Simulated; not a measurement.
## CuF2: energy against total moment

All numbers below come from DFT PBEsol, scalar-relativistic, plane waves, PAW.

```yaml
crystal:
  lattice:
    - [3.30900, 0.00000, 0.00000]
    - [0.00000, 4.56900, 0.00000]
    - [-2.77045, 0.00000, 4.59082]
  atoms:
    - { symbol: Cu, position: [0.00000, 0.00000, 0.00000] }
    - { symbol: Cu, position: [0.00000, 0.50000, 0.50000] }
    - { symbol: F, position: [0.25580, 0.29680, 0.29510] }
    - { symbol: F, position: [0.74420, 0.79680, 0.20490] }
    - { symbol: F, position: [0.74420, 0.70320, 0.70490] }
    - { symbol: F, position: [0.25580, 0.20320, 0.79510] }
```

```
plane-wave cutoff : 420 eV
Γ-centred k-mesh  : 12×8×8
occupation rule   : Gaussian smearing, 0.1 eV
```

The total moment of the cell is held at each value, at fixed atoms.

Site moments are spin moments in atom-centred spheres that scale with the neighbour distance.

```tsv
held moment (μB/cell)	E above lowest (meV/atom)	P (GPa)	site moments (μB)
0.00	22.8	-2.2	none over 0.05
0.50	20.5	-2.1	Cu +0.19 (×2)
1.00	?	?	?
1.50	6.0	-1.7	Cu +0.55 (×2), F +0.10 (×4)
2.00	0.0	-1.2	Cu +0.72 (×2), F +0.13 (×4)
2.50	192.1	0.7	Cu +0.81 (×2), F +0.17 (×4)
3.00	444.8	3.2	Cu +0.89 (×2), F +0.21 (×4)
3.50	?	?	?
4.00	?	?	?
```

Task: Fill in the withheld rows.

Result: The withheld rows:

```csv
held moment (μB/cell),E above lowest (meV/atom),P (GPa),site moments (μB)
1.00,15.0,-2.0,"Cu +0.37 (×2), F +0.06 (×4)"
3.50,735.5,6.1,"Cu +0.97 (×2), F +0.25 (×4)"
4.00,1053.6,9.4,"Cu +1.05 (×2), F +0.29 (×4)"
```

Cost: 9 runs of about 12 core-minutes in all, on Arm Neoverse V2 (shared hosts).